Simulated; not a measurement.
# NbSiAs: the cost of one run

Method: DFT, levels as named, plane waves, PAW.

**1. The starting structure**

Symmetry: P4/nmm, No. 129, tetragonal system. The conventional cell has a = 3.491 Å, b = 3.491 Å, c = 7.899 Å, α = 90.00°, β = 90.00°, γ = 90.00°. Nb (site symmetry 4mm) has 4 Si at 2.67 Å and 5 As at 2.68 to 2.81 Å as nearest neighbours. Si (site symmetry -4m2) has 4 Si at 2.47 Å and 4 Nb at 2.67 Å as nearest neighbours. Around As (site symmetry 4mm) lie 5 Nb at 2.68 to 2.81 Å.

Coordinates:

```cif
data_structure
_symmetry_space_group_name_H-M 'P4/nmm:1'
_symmetry_Int_Tables_number 129
_cell_length_a 3.4908
_cell_length_b 3.4908
_cell_length_c 7.8992
_cell_angle_alpha 90.000
_cell_angle_beta 90.000
_cell_angle_gamma 90.000
_cell_volume 96.26
loop_
_atom_site_label
_atom_site_type_symbol
_atom_site_symmetry_multiplicity
_atom_site_Wyckoff_symbol
_atom_site_fract_x
_atom_site_fract_y
_atom_site_fract_z
_atom_site_occupancy
Nb1 Nb 2 c 0.50000 0.00000 0.25580 1
Si1 Si 2 a 0.00000 0.00000 0.00000 1
As1 As 2 c 0.50000 0.00000 0.61170 1
```

**2. PBE: cell and atoms**

Contents of input.yaml:

```yaml
crystal:
  lattice:
    - [3.4908, 0.0, 0.0]
    - [0.0, 3.4908, 0.0]
    - [0.0, 0.0, 7.8992]
  atoms:
    - { symbol: Nb, position: [0.5, 0.0, 0.2558] }
    - { symbol: Nb, position: [0.0, 0.5, 0.7442] }
    - { symbol: Si, position: [0.0, 0.0, 0.0] }
    - { symbol: Si, position: [0.5, 0.5, 0.0] }
    - { symbol: As, position: [0.5, 0.0, 0.6117] }
    - { symbol: As, position: [0.0, 0.5, 0.3883] }
  symmetry: { tolerance: 0.0003 }
hamiltonian:
  xc: pbe
  pseudopotentials: { kind: paw, paw: { folder: soft_1 } }
basis:
  ecutwfc: 420
magnetization:
  spin_polarized: false
scf:
  occupations: { method: fermi_dirac, width: 0.1 }
kpoints:
  mp_grid: { grid: [9, 9, 4], shift: [0, 0, 0] }
output:
  forces: true
  stress: true
  eigenvalues: true
relax:
  max_steps: 60
  cell: {}
```

Started as:

```sh
> dft run input.yaml --threads 2 --pin off --max-ram 5632MiB --backend cpu --events-out ev --progress --plain --runs-dir out
```

**Question.** How long does this run take on 2 threads of Arm Neoverse V2, shared host, and how much memory does it need?

About 31 s, with a peak of 0.46 GiB.
